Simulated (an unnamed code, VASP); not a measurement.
Given: the input of a run of the unnamed code on EuS.

File input.yaml:

```yaml
crystal:
  lattice:
    - [0.0, 2.9785, 2.9785]
    - [2.9785, 0.0, 2.9785]
    - [2.9785, 2.9785, 0.0]
  atoms:
    - { symbol: Eu, position: [0.0, 0.0, 0.0], spin: 7.0, spin_axis: [4.95, 4.95, 0.0] }
    - { symbol: S, position: [0.5, 0.5, 0.5] }
hamiltonian:
  xc: pbe
  pseudopotentials: { kind: paw_fr }
magnetization:
  noncollinear: true
  spin_orbit: true
kpoints:
  mp_grid: { grid: [6, 6, 6] }
  band_path:
    path:
      - [[0.0, 0.0, 0.0], [0.5, 0.0, 0.5], [0.5, 0.25, 0.75], [0.375, 0.375, 0.75], [0.0, 0.0, 0.0], [0.5, 0.5, 0.5], [0.625, 0.25, 0.625], [0.5, 0.25, 0.75], [0.5, 0.5, 0.5], [0.375, 0.375, 0.75]]
      - [[0.625, 0.25, 0.625], [0.5, 0.0, 0.5]]
    npoints: 14
scf:
  occupations: { method: fermi_dirac, width: 0.05 }
  n_extra_bands: 6
output:
  forces: true
  stress: true
  eigenvalues: true
  fatbands: true
```

Potentials or basis: unnamed-code PAW.

Command:

```sh
$ dft run input.yaml --threads 2 --pin off --max-ram 5632MiB --backend cpu --events-out ev --progress --plain --runs-dir out
```

Translate it to VASP 6.6.1. Potentials there: VASP PAW PBE potentials, release 64 (Eu, S).

As run (the cutoff follows the program's own potentials):

INCAR

```
PREC = Accurate ; ENCUT = 520
EDIFF = 1E-7 ; ISMEAR = -1
SIGMA = 0.05 ; LREAL = F
LASPH = T ; NELM = 120
ALGO = Normal ; ISIF = 2
LWAVE = F ; LCHARG = F
MAGMOM = 4.95 4.95 0 0 0 0 ; LORBIT = 11
LSORBIT = T ; GGA_COMPAT = F
LORBMOM = T ; LMAXMIX = 6
GGA = PE ; NBANDS = 35
```

KPOINTS

```
regular mesh
0
Gamma
  6 6 6
```

The input POSCAR:

```
EuS
1.0
    0.0000000000      2.9785000000      2.9785000000
    2.9785000000      0.0000000000      2.9785000000
    2.9785000000      2.9785000000      0.0000000000
Eu S
1 1
Direct
    0.0000000000      0.0000000000      0.0000000000
    0.5000000000      0.5000000000      0.5000000000
```

Contents of KPOINTS_OPT:

```
path GXWKGLUWLK,UX
20
line-mode
reciprocal
 0.0000000000  0.0000000000  0.0000000000  G
 0.5000000000  0.0000000000  0.5000000000  X

 0.5000000000  0.0000000000  0.5000000000  X
 0.5000000000  0.2500000000  0.7500000000  W

 0.5000000000  0.2500000000  0.7500000000  W
 0.3750000000  0.3750000000  0.7500000000  K

 0.3750000000  0.3750000000  0.7500000000  K
 0.0000000000  0.0000000000  0.0000000000  G

 0.0000000000  0.0000000000  0.0000000000  G
 0.5000000000  0.5000000000  0.5000000000  L

 0.5000000000  0.5000000000  0.5000000000  L
 0.6250000000  0.2500000000  0.6250000000  U

 0.6250000000  0.2500000000  0.6250000000  U
 0.5000000000  0.2500000000  0.7500000000  W

 0.5000000000  0.2500000000  0.7500000000  W
 0.5000000000  0.5000000000  0.5000000000  L

 0.5000000000  0.5000000000  0.5000000000  L
 0.3750000000  0.3750000000  0.7500000000  K

 0.6250000000  0.2500000000  0.6250000000  U
 0.5000000000  0.0000000000  0.5000000000  X
```

Potentials or basis: VASP PAW PBE potentials, release 64 (Eu, S).

Run with:

```sh
$ cat potpaw_PBE.64/Eu/POTCAR potpaw_PBE.64/S/POTCAR > POTCAR
$ mpirun -np 1 vasp_ncl > vasp.out
```

Both were run:

|  | VASP | unnamed code | unnamed code less VASP |
| --- | --- | --- | --- |
| gap on the k mesh at the Fermi level (eV) | none | none | - |
| pressure (GPa) | -3.0 | -2.8 | +0.15 |
| net moment per atom (μB) | 3.46 | 3.46 | -0.002 |

A gap of «none» marks a metal or a gap that the smearing closes.

Caveats: a cell with one magnetic atom can't hold antiferromagnetic order, which such compounds often take; without U or exact exchange the f levels are misplaced, which can close gaps and shift moments and volumes; the thresholds are loose for stress (unnamed code). The state reached can hang on the start; a lower one may exist.

Cost of the runs:

|  | unnamed code | VASP |
| --- | --- | --- |
| wall time | 46 s | not given |
| run on | 2 threads | 1 core |
| processor | Arm Neoverse V2 | AMD EPYC 9R14 (Zen 4) |
| launch command | `dft run input.yaml --threads 2 --pin off --max-ram 5632MiB --backend cpu --events-out ev --progress --plain --runs-dir out` | `mpirun -np 1 vasp_ncl > vasp.out` |

Each time is that of a single run on a host shared with other jobs, which can slow it. A time includes anything else that the run computed. The unnamed code was a development build. These times show the scale of the cost.
